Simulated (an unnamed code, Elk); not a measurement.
**Density of states of CuCl**

```cif
data_structure
_symmetry_space_group_name_H-M 'F-43m'
_symmetry_Int_Tables_number 216
_cell_length_a 5.4202
_cell_length_b 5.4202
_cell_length_c 5.4202
_cell_angle_alpha 90.000
_cell_angle_beta 90.000
_cell_angle_gamma 90.000
_cell_volume 159.24
loop_
_atom_site_label
_atom_site_type_symbol
_atom_site_symmetry_multiplicity
_atom_site_Wyckoff_symbol
_atom_site_fract_x
_atom_site_fract_y
_atom_site_fract_z
_atom_site_occupancy
Cu1 Cu 4 a 0.00000 0.00000 0.00000 1
Cl1 Cl 4 c 0.25000 0.25000 0.25000 1
```

The runs use the primitive cell with vectors (0.000, 2.710, 2.710), (2.710, 0.000, 2.710), (2.710, 2.710, 0.000) Å, to which the k mesh refers.

It takes space group F-43m (No. 216, cubic). The conventional cell has a = 5.420 Å, b = 5.420 Å, c = 5.420 Å, α = 90.00°, β = 90.00°, γ = 90.00°. Cu (site symmetry -43m) is surrounded by 4 Cl at 2.35 Å. Cl (site symmetry -43m) has 4 Cu at 2.35 Å as nearest neighbours.

The cell is COD entry 9013925, as deposited and not checked against the literature; nothing was relaxed.

Computed with DFT, PBE, all-electron APW+lo, Dirac cores, scalar-relativistic bands (Elk 11.2.3 with local patches).

Settings: a Γ-centred 11×11×11 k mesh, Fermi–Dirac smearing of 0.0544 eV, R·Kmax = 8 on the mean sphere radius, lmax = 10, no spin polarisation; local orbitals for empty d or f shells were added to the species files; the unnamed code's LAPW agrees with Elk's plain run of this crystal within 0.15 eV in the gap (where the two part, Elk's levels and gaps are left out).

States per eV and cell, averaged over 0.6 eV, from -6.7 to 5.8 eV, with energies (bin centres) from the valence-band top; empty bins are left out. The partial columns, the largest 4 alone, are parts inside the muffin-tin spheres by angular momentum, or the part between the spheres (interstitial), summed over atoms of an element.

```tsv
E (eV)	total	Cu d	interstitial	Cl p	Cu s
-6.5	1.60	0.04	0.69	0.71	0.13
-5.9	1.93	0.09	0.80	0.88	0.13
-5.4	3.62	0.39	1.24	1.85	0.03
-4.8	3.24	0.42	1.03	1.69	0.01
-1.9	2.24	1.97	0.24	0.01	0.00
-1.3	8.09	7.22	0.69	0.07	0.02
-0.7	5.47	4.61	0.43	0.35	0.02
-0.2	1.48	1.17	0.11	0.18	0.00
0.4	0.01	0.01	0.00	0.00	0.00
1.0	0.03	0.00	0.02	0.00	0.01
1.6	0.10	0.00	0.05	0.01	0.02
2.2	0.19	0.00	0.10	0.02	0.03
2.7	0.40	0.00	0.21	0.05	0.08
3.3	0.78	0.02	0.42	0.09	0.14
3.9	1.12	0.06	0.62	0.12	0.17
4.5	1.03	0.06	0.53	0.12	0.20
5.0	1.26	0.07	0.66	0.17	0.19
5.6	1.34	0.08	0.81	0.15	0.08
```

Which of the resolved shells contributes most in the top eV of the valence band?

Cu d, with 83 % of all states there; Cl p follows with 8 %.

Where is the centre of the filled Cu d states between -15 eV and the top of the filled states?

-1.37 eV from the valence-band top.

Wall time with 2 atoms in the input: unnamed code, 48 s on one thread (processor not recorded). Some hosts were shared, so the times are rough. The unnamed code was a development build.
